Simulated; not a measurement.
A relaxation computed with an electronic-structure code, from input to last step.

```yaml
crystal:
  lattice:
    - [-1.8930783801, 1.8930783801, 4.3560236709]
    - [1.8930783801, -1.8930783801, 4.3560236709]
    - [1.8930783801, 1.8930783801, -4.3560236709]
  atoms:
    - { symbol: Nb, position: [0.0, 0.0, 0.0] }
    - { symbol: Ga, position: [0.5, 0.5, 0.0] }
    - { symbol: Ga, position: [0.75, 0.25, 0.5] }
    - { symbol: Ga, position: [0.25, 0.75, 0.5] }
basis:
  ecutwfc: 420
kpoints:
  mp_grid: { grid: [16, 16, 16] }
hamiltonian:
  xc: pbe
scf:
  occupations: { method: gaussian, width: 0.1 }
output:
  forces: true
  stress: true
  eigenvalues: true
relax:
  adjacent_minimum: "off"
  f_tol: 0.01
  max_steps: 30
  cell: { stress_tol: 0.1, fix: [volume] }
```

```bash
dft run input.yaml --threads 1 --pin off --max-ram 2560MiB --backend cpu --events-out ev --progress --plain --runs-dir out
```

Computed with DFT PBE, scalar-relativistic, plane waves, PAW.

The volume is held at 0.97 times that of the relaxed cell.

Of 4 frames 3 are shown, positions in Å and forces in eV/Å; the SCF threshold varies from step to step. Steps run on the plane waves of an earlier cell, with a Pulay correction in the pressure. The basis is chosen afresh for the last frame, the zero of the energies, and at times for earlier ones too; energy and pressure step there, also at an unchanged geometry.

```xyz
4
Lattice="-1.8931 1.8931 4.3560 1.8931 -1.8931 4.3560 1.8931 1.8931 -4.3560" Properties=species:S:1:pos:R:3:forces:R:3 pbc="T T T" step=1 free_energy_over_end_meV_per_atom=0.02 pressure_GPa=4.00
Nb    0.0000    0.0000    0.0000    0.0000    0.0000    0.0000
Ga    0.0000    0.0000    4.3560    0.0000    0.0000    0.0000
Ga    0.0000    1.8931    2.1780    0.0000    0.0000    0.0000
Ga    1.8931    0.0000    2.1780    0.0000    0.0000    0.0000
4
Lattice="-1.8947 1.8947 4.3488 1.8947 -1.8947 4.3488 1.8947 1.8947 -4.3488" Properties=species:S:1:pos:R:3:forces:R:3 pbc="T T T" step=2 free_energy_over_end_meV_per_atom=0.01 pressure_GPa=3.98
Nb    0.0000    0.0000    0.0000    0.0000    0.0000    0.0000
Ga    0.0000    0.0000    4.3488    0.0000    0.0000    0.0000
Ga    0.0000    1.8947    2.1744    0.0000    0.0000    0.0000
Ga    1.8947    0.0000    2.1744    0.0000    0.0000    0.0000
4
Lattice="-1.8940 1.8940 4.3518 1.8940 -1.8940 4.3518 1.8940 1.8940 -4.3518" Properties=species:S:1:pos:R:3:forces:R:3 pbc="T T T" step=4 free_energy_over_end_meV_per_atom=0.00 pressure_GPa=3.99
Nb    0.0000    0.0000    0.0000    0.0000    0.0000    0.0000
Ga    0.0000    0.0000    4.3518    0.0000    0.0000    0.0000
Ga    0.0000    1.8940    2.1759    0.0000    0.0000    0.0000
Ga    1.8940    0.0000    2.1759    0.0000    0.0000    0.0000
```

The run took 2.7 min on 1 thread of Arm Neoverse V1, on a shared host, peak memory 0.77 GiB.